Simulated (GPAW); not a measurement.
# GaN (P6_3mc) in GPAW: settings compared, part 3 of 3

GPAW 26.7.0.

### Step 5. Single point, LDA

File run.py:

```python
from ase import Atoms
from ase.dft.bandgap import bandgap
from ase.io import write
from ase.units import GPa
from gpaw import GPAW, PW

atoms = Atoms(['Ga', 'Ga', 'N', 'N'],
              cell=[[3.18, 0.0, 0.0],
                    [-1.59, 2.753960784, 0.0],
                    [0.0, 0.0, 5.166]],
              scaled_positions=[[0.6666666667, 0.3333333333, 0.5],
                                [0.3333333333, 0.6666666667, 0.0],
                                [0.6666666667, 0.3333333333, 0.875],
                                [0.3333333333, 0.6666666667, 0.375]],
              pbc=True)

calc = GPAW(mode=PW(600),
            xc='LDA',
            kpts={'size': (8, 8, 4), 'gamma': True},
            occupations={'name': 'fermi-dirac', 'width': 0.05},
            nbands=18,
            maxiter=120,
            txt='gpaw.txt')
atoms.calc = calc
energy = atoms.get_potential_energy()
forces = atoms.get_forces()
stress = atoms.get_stress()
calc.write('gs.gpw')
write('result.traj', atoms)
print(f'Energy: {energy:.6f} eV')
print('Forces (eV/A):')
print(forces.round(4))
print('Stress (GPa):', (stress / GPa).round(3))
print('Fermi level:', round(calc.get_fermi_level(), 4), 'eV')
print(f'Gap: {bandgap(calc)[0]:.4f} eV, direct: {bandgap(calc, direct=True)[0]:.4f} eV')
```

Potentials or basis: the program's PAW data sets (release 1.2.1) made for this functional, pw.

On the command line:

```sh
$ OMP_NUM_THREADS=1 python run.py
```

gpaw.txt:

```text
__  _  _
 | _ |_)|_||  |
 |__||  | ||/\| - 26.7.0

Input parameters:
  mode=PW(ecut=600.0),
  kpts=MonkhorstPack(size=(8, 8, 4), gamma=True),
  maxiter=120,
  nbands=18,
  occupations=Occupations(name='fermi-dirac', width=0.05),
  xc=XC(name='LDA')

Diagonalizing LCAO Hamiltonian
Converting LCAO to pw mode

           N

           Ga
        N

        Ga

Atoms  # Å, Bohr magnetons
|   | symbol |         x |        y |        z |    initial magnetic moments |
|---|--------|-----------|----------|----------|-----------------------------|
| 0 |     Ga |  1.590000 | 0.917987 | 2.583000 | ( 0.0000,  0.0000,  0.0000) |
| 1 |     Ga | -0.000000 | 1.835974 | 0.000000 | ( 0.0000,  0.0000,  0.0000) |
| 2 |      N |  1.590000 | 0.917987 | 4.520250 | ( 0.0000,  0.0000,  0.0000) |
| 3 |      N | -0.000000 | 1.835974 | 1.937250 | ( 0.0000,  0.0000,  0.0000) |

Unit cell  # Å
| periodic |         x |        y |        z |  lengths |     angles |
[... 160 lines left out ...]

Energy contributions:
  Kinetic:          68.021314
  Coulomb:         -59.449149
  Zero:              0.108677
  External:          0.000000
  Xc:              -36.112172
  Entropy:          -0.000000
  Spinorbit:         0.000000
  ----------------------------
  Free energy:     -27.431330
  Extrapolated:    -27.431330

dipole moment: (-0.000073, -0.000012, -11.624217)  # |e|*Ang

Fermi level: 7.193
Eigenvalues  # (at kpt = [0.000, 0.000, 0.000])
| band index |      eig [eV] | occ [0-2] |
|------------|---------------|-----------|
|          0 |        -9.701 |     2.000 |
|          1 |        -7.238 |     2.000 |
|          2 |        -0.984 |     2.000 |
|          3 |         5.127 |     2.000 |
|          4 |         5.127 |     2.000 |
|          5 |         6.133 |     2.000 |
[... 8 lines left out ...]
|         14 |        17.888 |     0.000 |
|         15 |        17.888 |     0.000 |
|        ... |               |           |
|         17 |        21.436 |     0.000 |

Gap: 2.082 eV
Transition (v -> c):
  (s=0, k=0, n=7, [0.00, 0.00, 0.00]) -> (s=0, k=0, n=8, [0.00, 0.00, 0.00])
No difference between direct/indirect transitions

Forces  # eV/Ang
|        x |       y |        z |
|----------|---------|----------|
| -0.00000 | 0.00000 | -0.16879 |  # Ga   0
|  0.00000 | 0.00000 | -0.16945 |  # Ga   1
|  0.00000 | 0.00000 |  0.16532 |  # N    2
|  0.00000 | 0.00000 |  0.16646 |  # N    3

Stress tensor  # eV/Ang^3
|        x |        y |        z |
|----------|----------|----------|
| 0.021255 | 0.000000 | 0.000000 |
| 0.000000 | 0.021255 | 0.000000 |
| 0.000000 | 0.000000 | 0.007321 |

# Writing to gs.gpw (mode='')
```

Results:

| Property | Result |
| --- | --- |
| Free energy | -27.4313 eV |
| Pressure | -2.7 GPa |
| Largest force | 0.169 eV/Å |
| Band gap on the k mesh | 2.08 eV, direct |

Forces in eV/Å, atoms in the order of the input:
```
Ga   0.000  0.000 -0.169
Ga   0.000  0.000 -0.169
N    0.000  0.000  0.165
N    0.000  0.000  0.166
```

Caveat: the cutoff is short for stress and forces, so pressures can be off by a GPa or more; the data sets keep Ga 3d, Li 1s and Be 1s frozen, and some such compounds lay over 1.5 % in volume off other programs.

### Step 6. Single point, PBE

Edit run.py of step 5 so:

```diff
@@ -17,3 +17,3 @@
 calc = GPAW(mode=PW(600),
-            xc='LDA',
+            xc='PBE',
             kpts={'size': (8, 8, 4), 'gamma': True},
```

Potentials or basis: GPAW PAW data sets (gpaw-data 1.2.1), pw.

On the command line:

```sh
$ OMP_NUM_THREADS=1 python run.py
```

gpaw.txt:

```text
__  _  _
 | _ |_)|_||  |
 |__||  | ||/\| - 26.7.0

Input parameters:
  mode=PW(ecut=600.0),
  kpts=MonkhorstPack(size=(8, 8, 4), gamma=True),
  maxiter=120,
  nbands=18,
  occupations=Occupations(name='fermi-dirac', width=0.05),
  xc=XC(name='PBE')

Diagonalizing LCAO Hamiltonian
Converting LCAO to pw mode

           N

           Ga
        N

        Ga

Atoms  # Å, Bohr magnetons
|   | symbol |         x |        y |        z |    initial magnetic moments |
|---|--------|-----------|----------|----------|-----------------------------|
| 0 |     Ga |  1.590000 | 0.917987 | 2.583000 | ( 0.0000,  0.0000,  0.0000) |
| 1 |     Ga | -0.000000 | 1.835974 | 0.000000 | ( 0.0000,  0.0000,  0.0000) |
| 2 |      N |  1.590000 | 0.917987 | 4.520250 | ( 0.0000,  0.0000,  0.0000) |
| 3 |      N | -0.000000 | 1.835974 | 1.937250 | ( 0.0000,  0.0000,  0.0000) |

Unit cell  # Å
| periodic |         x |        y |        z |  lengths |     angles |
[... 157 lines left out ...]

Converged in 8 steps
Energy contributions relative to reference atoms: (reference = -108732.786066)

Energy contributions:
  Kinetic:          69.485830
  Coulomb:         -60.276132
  Zero:              0.115599
  External:          0.000000
  Xc:              -33.145084
  Entropy:          -0.000000
  Spinorbit:         0.000000
  ----------------------------
  Free energy:     -23.819787
  Extrapolated:    -23.819787

dipole moment: (-0.000097, 0.000003, -11.585931)  # |e|*Ang

Fermi level: 7.514
Eigenvalues  # (at kpt = [0.000, 0.000, 0.000])
| band index |      eig [eV] | occ [0-2] |
|------------|---------------|-----------|
|          0 |        -9.453 |     2.000 |
|          1 |        -7.073 |     2.000 |
|          2 |        -0.531 |     2.000 |
|          3 |         5.509 |     2.000 |
|          4 |         5.510 |     2.000 |
|          5 |         6.506 |     2.000 |
[... 8 lines left out ...]
|         14 |        18.416 |     0.000 |
|         15 |        18.416 |     0.000 |
|        ... |               |           |
|         17 |        21.834 |     0.000 |

Gap: 2.050 eV
Transition (v -> c):
  (s=0, k=0, n=7, [0.00, 0.00, 0.00]) -> (s=0, k=0, n=8, [0.00, 0.00, 0.00])
No difference between direct/indirect transitions

Forces  # eV/Ang
|        x |        y |        z |
|----------|----------|----------|
| -0.00000 |  0.00000 | -0.18064 |  # Ga   0
|  0.00000 |  0.00000 | -0.18130 |  # Ga   1
|  0.00000 | -0.00000 |  0.17583 |  # N    2
|  0.00000 | -0.00000 |  0.17714 |  # N    3

Stress tensor  # eV/Ang^3
|         x |         y |         z |
|-----------|-----------|-----------|
| -0.056002 | -0.000000 |  0.000000 |
| -0.000000 | -0.056002 | -0.000000 |
|  0.000000 | -0.000000 | -0.069965 |

# Writing to gs.gpw (mode='')
```

Results:

- Free energy: -23.8198 eV
- Pressure: 9.7 GPa
- Largest force: 0.181 eV/Å
- Band gap on the k mesh: 2.05 eV, direct

Forces on the atoms (eV/Å):
```
Ga   0.000  0.000 -0.181
Ga   0.000  0.000 -0.181
N    0.000  0.000  0.176
N    0.000  0.000  0.177
```

Stress tensor (GPa, compression positive):
```
 8.97  0.00  0.00
 0.00  8.97  0.00
 0.00  0.00 11.21
```

Caveat: the cutoff is short for stress and forces, so pressures can be off by a GPa or more; the data sets keep Ga 3d, Li 1s and Be 1s frozen, and some such compounds lay over 1.5 % in volume off other programs.

### Step 7. Summary

```csv
task,level,potentials or basis,cell,k mesh,cutoff (eV),smearing,eigensolver,maxiter,optimizer,fmax,max steps,mesh quality,gap on the mesh (eV),pressure (GPa),relaxed volume (Å³/atom),largest force (eV/Å)
relaxation of cell and atoms,OLYP,"PAW data sets generated in the run's folder for this functional, pw",relaxed,7 × 7 × 4,800,fermi-dirac 0.05 eV,davidson,150,LBFGS,0.02 eV/Å,60,not flagged,1.76,-0.1,12.20,-
electron localisation function,WC,"PAW data sets generated in the run's folder for this functional, pw",as given,5 × 5 × 3,680,fermi-dirac 0.01 eV,-,150,-,-,-,coarse,2.01,7.0,-,0.17
relaxation of cell and atoms,r2SCAN+D3(BJ),"GPAW PAW data sets (gpaw-data 1.2.1), pw",relaxed,7 × 7 × 4,800,fermi-dirac 0.05 eV,-,150,BFGS,0.02 eV/Å,60,not flagged,2.39,0.0,11.58,0.01
single point,LDA,"the program's PAW data sets (release 1.2.1) made for this functional, pw",as given,8 × 8 × 4,600,fermi-dirac 0.05 eV,-,120,-,-,-,not flagged,2.08,-2.7,-,0.17
single point,PBE,"GPAW PAW data sets (gpaw-data 1.2.1), pw",as given,8 × 8 × 4,600,fermi-dirac 0.05 eV,-,120,-,-,-,not flagged,2.05,9.7,-,0.18
```

Alike in all rows: no spin polarisation.

Caveats: some runs use coarse meshes; the data sets keep Ga 3d, Li 1s and Be 1s frozen, and some such compounds lay over 1.5 % in volume off other programs; the cutoff is short for stress and forces, so pressures can be off by a GPa or more (some runs); the real-space grid changes only in steps as the cell moves (some runs); the PAW data sets were made with another functional, which shifts forces and pressure a little (some runs).

Total energies depend on the potentials used, so only differences within one code and one set of settings carry meaning.

### Step 8. Against experiment

Step 5. A measured gap of GaN is 3.503 eV (direct; quoted in “Studying electronic properties in GaN without electrical contacts using γ-γ vs e−-γ Perturbed Angular Correlations”, 2019, pmc:6823545); the calculated 2.08 eV misses it by -1.42 eV. Spin-orbit coupling on Ga is left out. The value is that of LDA, without temperature or zero-point motion. Semilocal functionals fall short of measured gaps as a rule.

Step 6. Measured gap of GaN: 3.503 eV (direct; quoted in “Studying electronic properties in GaN without electrical contacts using γ-γ vs e−-γ Perturbed Angular Correlations”, 2019, pmc:6823545). This calculation gives 2.05 eV (-1.45 eV). Spin-orbit coupling on Ga is left out. The value is that of PBE, without temperature or zero-point motion. Semilocal functionals fall short of measured gaps as a rule.
